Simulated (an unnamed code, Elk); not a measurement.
## CuI by two all-electron programs

```
Cu I
1.0
     0.00000    3.03150    3.03150
     3.03150    0.00000    3.03150
     3.03150    3.03150    0.00000
Cu I
1 1
Direct
  0.75000 0.75000 0.75000
  0.00000 0.00000 0.00000
```

Atoms are numbered in the order listed.

The cell is COD entry 9004456, as deposited and not checked against the literature; nothing was relaxed. It differs from other determinations.

No spin–orbit coupling, which matters for the heavy atoms here.

All numbers are computed: DFT, PBE, all-electron LAPW, scalar-relativistic (unnamed code); DFT, PBE, all-electron APW+lo, Dirac cores, scalar-relativistic bands (Elk 11.2.3 with local patches).

For LAPW: a Γ-centred 9×9×9 k mesh, Fermi–Dirac smearing of 0.03 eV, basis error target 1 meV/atom, no spin polarisation. Elk uses a Γ-centred 9×9×9 k mesh, Fermi–Dirac smearing of 0.0272 eV, R·Kmax = 8 on the mean sphere radius, lmax = 10.

Levels are in eV from the valence-band top of each run, named by the unnamed code's filling and matched by band index.

Problem. Give the gap or its absence and band levels at some symmetry points as each program finds them.

Solution. Gap: 1.12 eV, direct at Γ.
```json
{"quantity": "band gap (eV)", "unnamed code": "1.121", "Elk": "1.109", "difference": "-0.012"}
{"quantity": "third level below zero at X (-0.500, -0.500, 0.000)", "unnamed code": "-1.759", "Elk": "-1.757", "difference": "+0.002"}
{"quantity": "highest filled level at X (-0.500, -0.500, 0.000)", "unnamed code": "-1.494", "Elk": "-1.493", "difference": "+0.001"}
{"quantity": "lowest empty level at X (-0.500, -0.500, 0.000)", "unnamed code": "2.710", "Elk": "2.718", "difference": "+0.008"}
{"quantity": "third level below zero at L (0.000, 0.000, 0.500)", "unnamed code": "-1.775", "Elk": "-1.778", "difference": "-0.003"}
{"quantity": "highest filled level at L (0.000, 0.000, 0.500)", "unnamed code": "-0.708", "Elk": "-0.711", "difference": "-0.003"}
{"quantity": "lowest empty level at L (0.000, 0.000, 0.500)", "unnamed code": "2.141", "Elk": "2.127", "difference": "-0.014"}
{"quantity": "third empty level at L (0.000, 0.000, 0.500)", "unnamed code": "5.420", "Elk": "5.415", "difference": "-0.005"}
{"quantity": "third level below zero at W (-0.500, -0.250, 0.250)", "unnamed code": "-1.765", "Elk": "-1.767", "difference": "-0.002"}
{"quantity": "highest filled level at W (-0.500, -0.250, 0.250)", "unnamed code": "-1.255", "Elk": "-1.256", "difference": "-0.001"}
{"quantity": "lowest empty level at W (-0.500, -0.250, 0.250)", "unnamed code": "4.487", "Elk": "4.469", "difference": "-0.018"}
{"quantity": "third empty level at W (-0.500, -0.250, 0.250)", "unnamed code": "6.013", "Elk": "6.012", "difference": "-0.001"}
```

Problem. How closely do the listed levels (all under 8 eV) agree, and where least?

Solution. On average within 5 meV; the largest difference is 18 meV, for the lowest empty level at W (-0.500, -0.250, 0.250). Mesh, smearing or basis can differ between the runs, so the differences give a measure of numerical error and don't rank the programs.

Wall-clock times with 2 atoms in the input: unnamed code, 27 s on one thread of Arm Neoverse V2. The times give a sense of scale. The hosts were shared with other jobs. The unnamed code was a development build.
